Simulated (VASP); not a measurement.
# TlSn under changes of volume

One of the cells (29.154 Å³/atom); the others are scaled copies at fixed shape and fractional positions:

```
CELL_PARAMETERS angstrom
3.63867 0.00000 0.00000
0.00000 3.63867 0.00000
0.00000 0.00000 4.40397
ATOMIC_POSITIONS crystal
Tl 0.00000 0.00000 0.00000
Sn 0.50000 0.50000 0.50000
```

```yaml
Program: VASP 6.6.1
Functional: r2SCAN
Potentials_or_basis: VASP PAW PBE potentials, release 64 (Tl_d, Sn_d)
Cutoff: 520 eV
k_mesh: 7 × 7 × 6
Occupations: fermi-dirac, width 0.05 eV
Spin: no spin polarisation
```

```csv
volume (Å³/atom),energy over the lowest point (meV/atom),pressure (GPa)
26.868,?,?
27.439,6.61,1.9
28.011,1.42,1.0
29.154,0.00,-0.6
29.726,3.07,-1.3
30.297,8.39,-1.9
```

Task: What does the run at 26.868 Å³/atom give?

Result: Energy over the lowest point 15.48 meV/atom; pressure 3.1 GPa.

Worked out: A Birch-Murnaghan fit of order 3 (a polynomial in V^(-2/3)) to the other rows has its minimum at 28.72 Å³/atom with B0 = V·E''(V) = 38 GPa and B' = 4.7 at fixed shape and positions, which overstates the stiffness. It gives 15.22 meV/atom at 26.868 Å³/atom, against the run's 15.48, and -dE/dV = 2.9 GPa, against 3.1.

Energies are extrapolated to zero smearing.

Caveats: the PAW data sets were made with another functional, which shifts forces and pressure a little.

Timing: 6 timed runs behind this (r2SCAN equation of state; inputs of 2 atoms) took 75 s to 2 min of wall time each (median 1.7 min), on one MPI rank of Intel Xeon Platinum 8488C (Sapphire Rapids). Launch command: `mpirun -np 1 vasp_std > vasp.out`. The hosts were shared, so the times are rough.
